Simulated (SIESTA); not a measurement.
**K2Te under changes of volume**

One of the cells (45.145 Å³/atom); the others are scaled copies at fixed shape and fractional positions:

```
Te K
1.0
     0.00000    4.07600    4.07600
     4.07600    0.00000    4.07600
     4.07600    4.07600    0.00000
Te K
1 2
Direct
  0.00000 0.00000 0.00000
  0.75000 0.75000 0.75000
  0.25000 0.25000 0.25000
```

```yaml
Program: SIESTA 5.4.2
Functional: LDA
Potentials_or_basis: PseudoDojo 0.4 standard (LDA files)
Basis: DZP (energy shift 0.003 Ry; two zetas on semicore shells; d shell added on K)
Grid_cutoff: 800 Ry
Energy_shift: 0.003 Ry
k_mesh: 6 × 6 × 6
Occupations: fermi-dirac, width 0.05 eV
Spin: no spin polarisation
```

```csv
volume (Å³/atom),energy over the lowest point (meV/atom),pressure (GPa),gap on the mesh (eV)
42.436,0.00,-0.3,2.16
43.339,2.42,-0.6,2.11
44.242,6.59,-0.9,2.06
45.145,12.36,-1.2,2.02
46.048,19.55,-1.4,1.97
46.951,?,?,?
47.854,37.64,-1.8,1.88
```

Question: What does the run at 46.951 Å³/atom give?

Answer: Energy over the lowest point 28.02 meV/atom; pressure -1.6 GPa; gap on the mesh 1.92 eV.

Worked out: A Birch-Murnaghan fit of order 3 (a polynomial in V^(-2/3)) to the other rows has its minimum at 41.79 Å³/atom, just outside them, with B0 = V·E''(V) = 17.4 GPa and B' = 4.0. It gives 28.02 meV/atom at 46.951 Å³/atom, against the run's 28.02, and -dE/dV = -1.6 GPa, against -1.6. A straight line through the other rows of the gap, of slope -2.32 eV per unit of ln V, gives 1.93 eV, against the run's 1.92.

Energies are extrapolated to zero smearing.

Caveats: spin-orbit coupling is left out, which moves the levels of the heavy elements; the basis of atomic orbitals isn't converged, which shifts pressures, moduli and gaps.

A mesh can miss the band edges.

Run times: 7 timed runs behind this (LDA single point; inputs of 3 atoms) took 35 to 44 s of wall time each (median 41 s), on one thread of Intel Xeon 6975P-C (Granite Rapids). Launch command of the longest: `siesta < K2Te.fdf > K2Te.out 2>&1`. The hosts were shared with other jobs, which can slow a run.
